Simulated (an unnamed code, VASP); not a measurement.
# TiH2 in VASP and in the unnamed code

```
CELL_PARAMETERS angstrom
-1.60707 1.60707 2.14763
1.60707 -1.60707 2.14763
1.60707 1.60707 -2.14763
ATOMIC_POSITIONS crystal
Ti 0.00000 0.00000 0.00000
H 0.25000 0.75000 0.50000
H 0.75000 0.25000 0.50000
```

Change from the starting cell: volume scaled by 1.02.

Alike in both runs: task single point; functional PBE; k mesh 12 × 12 × 12; occupations fermi-dirac, width 0.05 eV; no spin polarisation.

```csv
,VASP,unnamed code
version,VASP 6.6.1,unnamed code
potentials or method,"VASP PAW PBE potentials, release 64 (Ti_sv, H)",unnamed-code PAW
plane-wave cutoff (eV),520,420
valence electrons in the cell,14,14
```

|  | VASP | unnamed code | unnamed code less VASP |
| --- | --- | --- | --- |
| gap on the k mesh at the Fermi level (eV) | none | none | - |
| pressure (GPa) | -3.6 | -3.6 | +0.02 |

A gap of «none» marks a metal or a gap that the smearing closes. With one functional, cell and mesh, what is left measures potentials, basis and numerics.

How long it took:

|  | VASP | unnamed code |
| --- | --- | --- |
| wall time | not given | 2.1 s |
| run on | 1 core | 1 thread |
| processor | Intel Xeon Platinum 8488C (Sapphire Rapids) | Intel Xeon at 2.3 GHz |
| launch command | `mpirun -np 1 vasp_std > vasp.out` | `dft run input.yaml --threads 1 --pin off --max-ram 3584MiB --backend cpu --events-out ev --progress --plain --runs-dir out` |

Each time is that of a single run on a host shared with other jobs, which can slow it. A run may also have computed things that aren't shown. The unnamed code was a development build. These times show the scale of the cost.
